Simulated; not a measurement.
## Magnetic states of CrAgO2

```yaml
crystal:
  lattice:
    - [1.49250, 0.86170, 6.17000]
    - [-1.49250, 0.86170, 6.17000]
    - [0.00000, -3.44678, 12.34000]
  atoms:
    - { symbol: Cr, position: [0.50000, 0.50000, 0.25000] }
    - { symbol: Ag, position: [0.00000, 0.00000, 0.00000] }
    - { symbol: O, position: [0.11190, 0.11190, 0.05595] }
    - { symbol: O, position: [0.88810, 0.88810, 0.44405] }
    - { symbol: Cr, position: [0.50000, 0.50000, 0.75000] }
    - { symbol: Ag, position: [0.00000, 0.00000, 0.50000] }
    - { symbol: O, position: [0.11190, 0.11190, 0.55595] }
    - { symbol: O, position: [0.88810, 0.88810, 0.94405] }
```

All energies were calculated with an electronic-structure code (PBE; 420 eV; 8×8×4 Γ-centred mesh; fermi-dirac occupations of width 0.050 eV). The atoms are fixed and numbered as listed; spin is collinear, without spin-orbit coupling.

Different starts of the self-consistent cycle ended in different solutions. Their moments in μB:

```json
{"state": "A", "Cr1": "2.33", "Cr5": "-2.33", "other atoms together": "0.00", "size of the net moment a cell": "0.00"}
{"state": "B", "Cr1": "0.00", "Cr5": "0.00", "other atoms together": "0.00", "size of the net moment a cell": "0.00"}
{"state": "C", "Cr1": "2.40", "Cr5": "2.40", "other atoms together": "0.06", "size of the net moment a cell": "6.00"}
```

Site moments are taken in small spheres that don't touch (radius about 0.4 of the atom's shortest bond), so those of the magnetic atoms read low, and they needn't add up to the net moment. State B was run without spin polarisation.

Q: Rank the states by energy at zero smearing.

A: State A (antiparallel, compensated) is lowest; C (parallel moments) lies 8.6 meV above it, B (without moments) lies 337 meV above it, all counted an atom of the cell.

Q: What do states C and A say about the exchange?

A: Between C and A the moments keep their size (2.40 against 2.33 μB in the mean), so the difference mostly measures the exchange between the flipped sites: the antiparallel order gains 35 meV for each Cr atom. The nearest flipped pair stands 2.99 Å apart. Flipped pairs are linked through O; the widest Cr–O–Cr angle among the nearer links is 97°, at 2.99 Å between the metal atoms. Links near a right angle give weak superexchange that is often ferromagnetic, yet here the antiparallel order wins.

Q: How much does the cell gain by forming moments?

A: 337 meV an atom of the cell, or 1347 meV for each Cr atom, against state B, which has none. A run without spin would miss this and give wrong energies and forces. That state isn't the paramagnet, which keeps its moments, so this is no ordering energy.

The cell is that of a Crystallography Open Database entry, unchanged but doubled along one cell vector so that moments can oppose.

Caveats: only orders that fit this cell and collinear spins were tried, so the true order may need a larger cell or canted moments; atoms and cell are not relaxed, and each state would relax in its own way; semilocal functionals without U often misplace the states of 3d oxides, halides and chalcogenides; the k mesh is coarse, so differences of a few meV are uncertain where a state is a metal; one start a pattern, so a lower state of the same pattern may exist; the nearest magnetic atoms form triangles, which frustrates antiparallel coupling, so the true order may be non-collinear or need another cell.
